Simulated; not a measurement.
This session for a convergence test of the plane-wave cutoff of YbPd, space group Pm-3m with the DFT code, driven from Python holds a mistake.

Input file `ybpd.vasp`:
```text
YbPd
1.0
   3.44700000    0.00000000    0.00000000
   0.00000000    3.44700000    0.00000000
   0.00000000    0.00000000    3.44700000
Yb Pd
1 1
Direct
   0.50000000    0.50000000    0.50000000
   0.00000000    0.00000000    0.00000000
```

The cells in order, each with its output:

**Cell 1**
```python
import dft
from ase.io import read
import pandas as pd
```

**Cell 2**
```python
atoms = read("ybpd.vasp", format="vasp")
atoms.set_initial_charges([0.5] * len(atoms))
xtal = dft.Crystal.from_ase(atoms)
```
Output:
```text
Traceback (most recent call last):
  File "<cell 2>", line 3, in <module>
    xtal = dft.Crystal.from_ase(atoms)
  ...
dft.errors.InputError: Crystal.from_ase: the Atoms holds initial charges, the first 0.5 on atom 0, and a crystal holds none on an atom; clear them (atoms.set_initial_charges()) and state the electrons removed on the calculation, .charge(…)  [total_charge]
```

What is wrong, and how is it mended?

The fault: the ASE atoms carry initial charges, which from_ase refuses. The correction:

```diff
--- before
+++ after
@@
 atoms = read("ybpd.vasp", format="vasp")
-atoms.set_initial_charges([0.5] * len(atoms))
 xtal = dft.Crystal.from_ase(atoms)
```

The cells in order, each with its output:

(earlier cells as before)

```python
atoms = read("ybpd.vasp", format="vasp")
xtal = dft.Crystal.from_ase(atoms)
```

```python
model = (
    xtal.calculation()
    .kpoints(10, 10, 10)
    .functional(dft.Functional.PBESOL)
    .scf(tolerance=1e-09)
    .occupations("fermi_dirac")
)
```

```python
rows = []
for value in [300, 375, 450, 525]:
    r = model.basis(value).run(threads=1, backend="cpu").report
    rows.append((value, r["free_energy_ev"] / len(r["lattice"]["sites"]), r["n_iterations"], r["n_pw"]))
```

    DeckWarning: basis.ecutwfc = 300 eV is below the records' recommended 420 eV, and the density's cutoff is lower with it unless basis.ecutrho_ratio is high enough to keep the records' density cutoff: compare with a run at a higher cutoff
    DeckWarning: basis.ecutwfc = 375 eV is below the records' recommended 420 eV, and the density's cutoff is lower with it unless basis.ecutrho_ratio is high enough to keep the records' density cutoff: compare with a run at a higher cutoff

```python
table = pd.DataFrame(rows, columns=["cutoff (eV)", "F/atom (eV)", "iterations", "plane waves"])
table.round(5)
```

       cutoff (eV)  F/atom (eV)  iterations  plane waves
    0          300 -10292.20903           9          461
    1          375 -10292.35824           9          691
    2          450 -10292.36015           9          895
    3          525 -10292.36087           9         1141

```python
for row in rows[:-1]:
    shift = 1000 * (row[1] - rows[-1][1])
    print(f"{row[0]}: {shift:+.2f} meV/atom" + ("  (within 2 meV)" if abs(shift) < 2 else ""))
```

    300: +151.84 meV/atom
    375: +2.63 meV/atom
    450: +0.72 meV/atom  (within 2 meV)

Notes:
- Semilocal functionals put the nearly full 4f shell of Yb too close to the Fermi level.
- The starting cell is as deposited in a crystallographic database; the results hold for this polymorph, which needn't be the stable one.
- Warnings are shown shortened and without file and line.
- Shifts are counted from the last row, which is itself no proven limit.
- Finished in 14 s on 1 thread of Arm Neoverse V1, on a shared host, peak memory 0.51 GiB.
